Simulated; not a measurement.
LaMgAu:

```
CELL_PARAMETERS angstrom
7.98520 0.00000 0.00000
-3.99260 6.91539 0.00000
0.00000 0.00000 4.12231
ATOMIC_POSITIONS crystal
Au 0.00000 0.00000 0.00000
Au 0.66667 0.33333 0.50000
Au 0.33333 0.66667 0.50000
La 0.41744 0.41744 0.00000
La 0.00000 0.58256 0.00000
La 0.58256 0.00000 0.00000
Mg 0.76417 0.76417 0.50000
Mg 0.00000 0.23583 0.50000
Mg 0.23583 0.00000 0.50000
```

The cell comes from a database or a generator and needn't be the stable form of this composition.

```yaml
Program: an electronic-structure code
Task: single point
Functional: PBE
Potentials_or_basis: built-in PAW
Cutoff: "420 eV (not typed: the program's choice for these potentials)"
k_mesh: 4 × 4 × 7
Occupations: fermi-dirac, width 0.05 eV
Spin: no spin polarisation
```

On this cell: pressure 0.8 GPa; largest force 0.115 eV/Å; band gap on the k mesh none (metal or under the smearing width).

The same run follows on a disturbed copy (atoms moved at random, drawn with an rms of 0.05 Å):

```
CELL_PARAMETERS angstrom
7.98520 0.00000 0.00000
-3.99260 6.91539 0.00000
0.00000 0.00000 4.12231
ATOMIC_POSITIONS crystal
Au 0.99792 0.99279 0.00994
Au 0.67127 0.33976 0.50220
Au 0.33419 0.67357 0.50153
La 0.42589 0.43217 0.98540
La 0.99742 0.57922 0.99878
La 0.58694 0.00497 0.01293
Mg 0.77067 0.77784 0.48622
Mg 0.99992 0.23751 0.50389
Mg 0.23550 0.00312 0.49448
```

**Question.** What does the disturbed cell give?

**Answer.** The energy (extrapolated to zero smearing) moves by +9.4 meV/atom; pressure 1.1 GPa; largest force 0.553 eV/Å; band gap on the k mesh none (metal or under the smearing width).

Forces on the atoms (eV/Å):
```
Au   0.021  0.354 -0.414
Au  -0.097 -0.071 -0.060
Au   0.021 -0.027 -0.050
La  -0.051 -0.252  0.181
La   0.012  0.236  0.028
La  -0.137  0.018 -0.206
Mg  -0.087 -0.417  0.353
Mg   0.095  0.103 -0.008
Mg   0.224  0.057  0.175
```

Stress tensor (GPa, compression positive):
```
 0.89  0.11  0.03
 0.11  0.82 -0.10
 0.03 -0.10  1.54
```

Of two timed runs behind this (PBE single point; inputs of 9 atoms), the shorter took 5.9 s of wall time and the longer 31 s, on 4 threads of Arm Neoverse V2. Launch command: `dft run input.yaml --threads 4 --pin off --max-ram 11264MiB --backend cpu --events-out ev --progress --plain --runs-dir out`. The hosts were shared with other jobs. The program was a development build.
